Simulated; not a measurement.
A plane-wave DFT run (scalar-relativistic PAW potentials unless the input names others): input and command.

```yaml
crystal:
  lattice:
    - [1.5310580872, 0.8839567988, 2.4638797306]
    - [-1.5310580872, 0.8839567988, 2.4638797306]
    - [0.0, -1.7679135976, 2.4638797306]
  atoms:
    - { symbol: Co, position: [0.0, 0.0, 0.0], spin: 2.88 }
    - { symbol: O, position: [0.5, 0.5, 0.5], spin: 0.24 }
basis:
  ecutwfc: 420
kpoints:
  mp_grid: { grid: [0, 12, 12] }
hamiltonian:
  xc: pbe
  hubbard: { sites: [{ species: Co, l: d, u_eff: 3.32 }] }
scf:
  occupations: { method: gaussian, width: 0.02 }
  max_iter: 60
output:
  forces: true
  eigenvalues: true
  stress: true
magnetization:
  spin_polarized: true
```

```bash
dft run input.yaml --threads 1 --pin off --max-ram 3072MiB --backend cpu --events-out ev --progress --plain --runs-dir out
```

**Question.** Will this input run?

**Answer.** The program refuses it, because of a mesh with a zero (kpoints.mp_grid.grid: [12, 12, 12] → [0, 12, 12]). With the sound run's settings it is accepted.

Abridged log:
```
Error: invalid value for `kpoints.mp_grid.grid`: each dimension must be in 1..=255
```